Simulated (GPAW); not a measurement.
# BeTe (F-43m) in GPAW: further runs, part 2 of 2

GPAW 26.7.0. The steps go on from the part before.

### Step 4. Dielectric tensor, PBE

This run uses another cell than the first one, of 20.40 Å³/atom, 0.960 times its volume.

File run.py:

```python
import numpy as np
from ase import Atoms
from ase.dft.bandgap import bandgap
from ase.io import write
from gpaw import GPAW, PW
from gpaw.response.df import DielectricFunction

atoms = Atoms(['Te', 'Be'],
              cell=[[0.0, 2.7325629784, 2.7325629784],
                    [2.7325629784, 0.0, 2.7325629784],
                    [2.7325629784, 2.7325629784, 0.0]],
              scaled_positions=[[0.75, 0.75, 0.75],
                                [0.0, 0.0, 0.0]],
              pbc=True)

calc = GPAW(mode=PW(650),
            xc='PBE',
            kpts={'size': (7, 7, 7), 'gamma': True},
            occupations={'name': 'fermi-dirac', 'width': 0.001},
            nbands=11,
            convergence={'density': 1e-06},
            maxiter=150,
            txt='gpaw.txt')
atoms.calc = calc
energy = atoms.get_potential_energy()
calc.write('gs.gpw')
write('result.traj', atoms)
print(f'Energy: {energy:.6f} eV')
print('Fermi level:', round(calc.get_fermi_level(), 4), 'eV')
print(f'Gap: {bandgap(calc)[0]:.4f} eV, direct: {bandgap(calc, direct=True)[0]:.4f} eV')

for size in [(21, 21, 21)]:
    name = 'x'.join(str(n) for n in size)
    dense = calc.fixed_density(kpts={'size': size, 'gamma': True},
                               nbands=30, convergence={'bands': 24, 'eigenstates': 1e-7},
                               update_fermi_level=True, txt=f'dense-{name}.txt')
    dense.write(f'{name}.gpw', mode='all')
    df = DielectricFunction(f'{name}.gpw', frequencies=np.array([0.0]), hilbert=False, eta=0.001,
                            ecut=80, nbands=24, intraband=False, txt=f'df-{name}.txt')
    for xc in ['RPA']:
        for direction in ['x', 'y', 'z', [0, 1, 1], [1, 0, 1], [1, 1, 0]]:
            e0, e = df.get_macroscopic_dielectric_constant(xc=xc, direction=direction)
            print(f'{name} {xc} {direction}: {e0:.4f} without, {e:.4f} with local fields')
```

Potentials or basis: GPAW PAW data sets (gpaw-data 1.2.1), pw.

The run is started by

```bash
OMP_NUM_THREADS=1 python run.py
```

gpaw.txt:

```text
__  _  _
 | _ |_)|_||  |
 |__||  | ||/\| - 26.7.0

Input parameters:
  mode=PW(ecut=650.0),
  convergence={'density': 1e-06},
  kpts=MonkhorstPack(size=(7, 7, 7), gamma=True),
  maxiter=150,
  nbands=11,
  occupations=Occupations(name='fermi-dirac', width=0.001),
  xc=XC(name='PBE')

Diagonalizing LCAO Hamiltonian
Converting LCAO to pw mode

                    Te

       Be

Atoms  # Å, Bohr magnetons
|   | symbol |        x |        y |        z |    initial magnetic moments |
|---|--------|----------|----------|----------|-----------------------------|
| 0 |     Te | 4.098844 | 4.098844 | 4.098844 | ( 0.0000,  0.0000,  0.0000) |
| 1 |     Be | 0.000000 | 0.000000 | 0.000000 | ( 0.0000,  0.0000,  0.0000) |

Unit cell  # Å
| periodic |        x |        y |        z |  lengths |    angles |
[... 168 lines left out ...]
|iter:   4| |   -7.541280 | -3.13 | -1.54 |
|iter:   5| |   -7.541957c| -4.29 | -2.05 |
|iter:   6| |   -7.542002c| -5.52 | -2.66 |
|iter:   7| |   -7.542002c| -7.09 | -3.75 |
|iter:   8| |   -7.542002c| -7.96c| -4.15 |
|iter:   9| |   -7.542002c| -8.64c| -5.25 |
|iter:  10| |   -7.542002c| -9.35c| -5.74 |
|iter:  11| |   -7.542002c|-10.22c| -6.82c|

Converged in 11 steps
Energy contributions relative to reference atoms: (reference = -185188.868407)

Energy contributions:
  Kinetic:          22.118884
  Coulomb:         -19.454189
  Zero:              0.126634
  External:          0.000000
  Xc:              -10.333332
  Entropy:          -0.000000
  Spinorbit:         0.000000
  ----------------------------
  Free energy:      -7.542002
  Extrapolated:     -7.542002

dipole moment: (-0.279315, -0.279315, -0.279315)  # |e|*Ang

Fermi level: 7.266
Eigenvalues  # (at kpt = [0.000, 0.000, 0.000])
| band index |      eig [eV] | occ [0-2] |
|------------|---------------|-----------|
|          0 |        -6.866 |     2.000 |
|          1 |         6.050 |     2.000 |
|          2 |         6.050 |     2.000 |
|          3 |         6.050 |     2.000 |
|          4 |         9.592 |     0.000 |
|          5 |         9.592 |     0.000 |
|          6 |         9.592 |     0.000 |
|          7 |        10.565 |     0.000 |
|          8 |        14.515 |     0.000 |
|          9 |        16.716 |     0.000 |
|         10 |        17.176 |     0.000 |

Gap: 1.815 eV
Transition (v -> c):
  (s=0, k=0, n=3, [0.00, 0.00, 0.00]) -> (s=0, k=16, n=4, [0.43, 0.43, 0.00])
Direct/indirect transitions are different
Direct gap: 3.542 eV
Transition at: (s=0, k=0, n=3, [0.00, 0.00, 0.00])
# Writing to gs.gpw (mode='')
```

stdout:

```text
Energy: -7.542002 eV
Fermi level: 7.266 eV
Gap: 1.8149 eV, direct: 3.5420 eV
21x21x21 RPA x: 8.0024 without, 6.9720 with local fields
21x21x21 RPA y: 8.0024 without, 6.9720 with local fields
21x21x21 RPA z: 8.0024 without, 6.9720 with local fields
21x21x21 RPA [0, 1, 1]: 8.0024 without, 6.9720 with local fields
21x21x21 RPA [1, 0, 1]: 8.0024 without, 6.9720 with local fields
21x21x21 RPA [1, 1, 0]: 8.0024 without, 6.9720 with local fields
```

What came out:

* Free energy: -7.5420 eV
* Band gap on the k mesh: 1.81 eV, indirect (least direct gap 3.54 eV)
* Electronic dielectric tensor (diagonal): 6.97

Electronic dielectric tensor:
```
6.97 0.00 0.00
0.00 6.97 0.00
0.00 0.00 6.97
```

Caveat: the long-wavelength limit can be off by a per cent or two; spin-orbit coupling is left out, which moves the levels of the heavy elements; an odd mesh through Γ misses points on the zone boundary, where band edges often lie. PBE gaps usually lie below the measured ones, often by a third to a half.

### Step 5. Overview

| task | level | cell | cutoff (eV) | smearing | response ecut | response k mesh | response bands | kernels | coarser k mesh | gap on the mesh (eV) |
| --- | --- | --- | --- | --- | --- | --- | --- | --- | --- | --- |
| equation of state | vdW-DF-cx | F-43m, 21.25 Å³/atom | 800 | fermi-dirac 0.05 eV | - | - | - | - | - | - |
| dielectric tensor | PBE | F-43m, 19.98 Å³/atom | 650 | fermi-dirac 0.001 eV | 80 eV | 21 × 21 × 21 | 24 | ["RPA"] | 21 × 21 × 21 | 1.76 |
| dielectric tensor | PBE | F-43m, 20.4 Å³/atom | 650 | fermi-dirac 0.001 eV | 80 eV | 21 × 21 × 21 | 24 | ["RPA"] | 21 × 21 × 21 | 1.81 |

Alike in all rows: potentials or basis GPAW PAW data sets (gpaw-data 1.2.1), pw; no spin polarisation; k mesh 7 × 7 × 7.

Caveats: the long-wavelength limit can be off by a per cent or two (some runs); spin-orbit coupling is left out, which moves the levels of the heavy elements (some runs); an odd mesh through Γ misses points on the zone boundary, where band edges often lie (some runs); the minimum lies near or beyond the end of the volumes run (some runs); the PAW data sets were made with another functional, which shifts forces and pressure a little (some runs).

Total energies depend on the potentials used, so only differences within one code and one set of settings carry meaning.
